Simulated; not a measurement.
# LaS (rocksalt): zero-pressure volume and bulk modulus with revPBE + D3(BJ)

Aim: take the cell of LaS (rocksalt) to zero pressure with revPBE + D3(BJ), then fit an equation of state.

Computed with an electronic-structure code (DFT revPBE + D3(BJ), scalar-relativistic, plane waves, PAW, unless a step's input says otherwise).

1 further run of the same task is left out (it didn't finish).

## 1. The system as given

Symmetry: Fm-3m, No. 225, cubic system. The conventional cell has a = 5.842 Å, b = 5.842 Å, c = 5.842 Å, α = 90.00°, β = 90.00°, γ = 90.00°. La (site symmetry m-3m) has 6 S at 2.92 Å as nearest neighbours. Around S (site symmetry m-3m) lie 6 La at 2.92 Å.

Structure file:

```cif
data_structure
_symmetry_space_group_name_H-M 'P 1'
_symmetry_Int_Tables_number 1
_cell_length_a 4.1309
_cell_length_b 4.1309
_cell_length_c 4.1309
_cell_angle_alpha 60.000
_cell_angle_beta 60.000
_cell_angle_gamma 60.000
_cell_volume 49.85
loop_
_atom_site_label
_atom_site_type_symbol
_atom_site_fract_x
_atom_site_fract_y
_atom_site_fract_z
_atom_site_occupancy
La1 La 0.50000 0.50000 0.50000 1
S1 S 0.00000 0.00000 0.00000 1
```

An earlier run on this cell at PBE gave 1.78 GPa at 24.923 Å³/atom (8×8×8 mesh), a metal on this mesh.

## 2. At the given cell

Input file input.yaml:

```yaml
crystal:
  lattice:
    - [0.0, 2.9210009391, 2.9210009391]
    - [2.9210009391, 0.0, 2.9210009391]
    - [2.9210009391, 2.9210009391, 0.0]
  atoms:
    - { symbol: La, position: [0.5, 0.5, 0.5] }
    - { symbol: S, position: [0.0, 0.0, 0.0] }
basis:
  ecutwfc: 420
  ecutrho_ratio: 4
kpoints:
  mp_grid: { grid: [8, 8, 8] }
hamiltonian:
  xc: revpbe
  dispersion: d3bj
scf:
  occupations: { method: gaussian, width: 0.05 }
output:
  forces: true
  stress: true
  eigenvalues: true
```

Launch:

```console
$ dft run input.yaml --threads 4 --pin off --max-ram 6144MiB --backend cpu --events-out ev --progress --plain --runs-dir out
```

Further steps of the session: A step to a new volume; A step to a new volume; Volume × 0.98 of the new zero; Volume × 1.02 of the new zero; Volume × 0.96 of the new zero; Volume × 1.04 of the new zero.

Before running it: what results should come out? Wanted: V0; B0; gap on the mesh; dispersion energy.

The runs gave:

| quantity | value |
| --- | --- |
| V0 | 24.317 Å³/atom |
| B0 | 87 GPa |
| gap on the mesh | none (metal) |
| dispersion energy | -757 meV/atom |
| time in all | 3.7 s |

In words: revPBE + D3(BJ) puts the minimum at 24.32 Å³/atom, -2.4 % from the cell given, which stood at 1.8 GPa under PBE, with a bulk modulus of 87 GPa. A measured lattice constant a of LaS is 5.852 Å (powder; “Elastic constants and high-pressure structural transitions in lanthanum monochalcogenides from experiment and theory”, 2007, arxiv:cond-mat/0701778); the calculated 5.794 Å misses it by -1.0 %. The calculation is for 0 K without zero-point motion. The PAW datasets were made for PBE. Spin polarisation wasn't allowed in this run.

**Sources of the measured values.**

Synchrotron X-ray diffraction on LaS powder at ambient pressure gives a cubic lattice constant of 5.852 Å [5]. A polycrystalline, partly amorphous film about 1 micron thick, grown on Si(100) by pulsed laser deposition at 100 °C, gives 5.863 ± 0.007 Å by X-ray diffraction, which its source calls close to the bulk value of 5.857 ± 0.002 Å [4]. The powder value is the better reference for the bulk crystal. Compiled densities are 5.61 g/cm³ (X-ray, from work of 1964) [7], 5.75 g/cm³ [6] and 5.86 g/cm³ (X-ray, from work of 1957) [8]. The powder lattice constant implies about 5.7 g/cm³, so the first is about 1% low and the last, about 3% high, is doubtful. The compiled linear thermal expansion coefficient is 11.6 × 10⁻⁶ /K at room temperature [3]. Under pressure, powder in a diamond anvil cell transforms from the NaCl type to the CsCl type at 27–28 GPa, as seen by synchrotron diffraction [5].

Raman scattering at 295 K, excited at 488 nm in a polycrystalline film on InP(100), shows a disorder-induced acoustic peak at about 86 cm⁻¹ and a shoulder at about 108 cm⁻¹ [4]. With the help of neutron-measured phonon dispersion, the peak is assigned primarily to transverse and longitudinal acoustic phonons at X and K, and the shoulder mainly to those at L [4]. Both therefore belong beside calculated zone-boundary acoustic frequencies, not zone-centre modes. Reference works give a standard formation enthalpy of −456.0 kJ/mol [1, 2], a standard entropy of 73.2 J/(mol K) [2] and a molar heat capacity of 59.0 J/(K mol) at 298.15 K [1]. The heat capacity is doubtful, as it lies well above the Dulong–Petit limit of roughly 50 J/(K mol) for two atoms per formula unit, and LaS has no 4f electrons to account for the excess. Rare-earth monosulfides can depart from 1:1 stoichiometry, and these compiled figures are not fine tests of a calculation.

Sources

[1] a printed reference work, on standard thermochemical properties of inorganic substances
[2] a printed reference work, on standard thermodynamic properties of inorganic substances
[3] a printed reference work, on thermal expansion coefficients of inorganic crystals
[4] "Rare-earth monosulfides as durable and efficient cold cathodes" (2011, arXiv:1107.2547)
[5] "Elastic constants and high-pressure structural transitions in lanthanum monochalcogenides from experiment and theory" (2007, arXiv:cond-mat/0701778)
[6] a printed reference work, on gas porosity and non-metallic inclusions in castings
[7] a printed reference work, on densities of silicides, phosphides and sulfides
[8] a printed reference work, on densities of refractory silicides, phosphides and sulfides

From “Elastic constants and high-pressure structural transitions in lanthanum monochalcogenides from experiment and theory”, 2007, arxiv:cond-mat/0701778, for a powder of LaS: lattice constant a 5.852 Å.

Timing: 8 of the runs behind this (inputs of 2 atoms) took 0.46 to 0.94 s of wall time each (median 0.47 s), on 4 threads of Arm Neoverse V2. For example: PBE single point, 0.87 s. The hosts were shared, so the times are rough. The program was a development build.
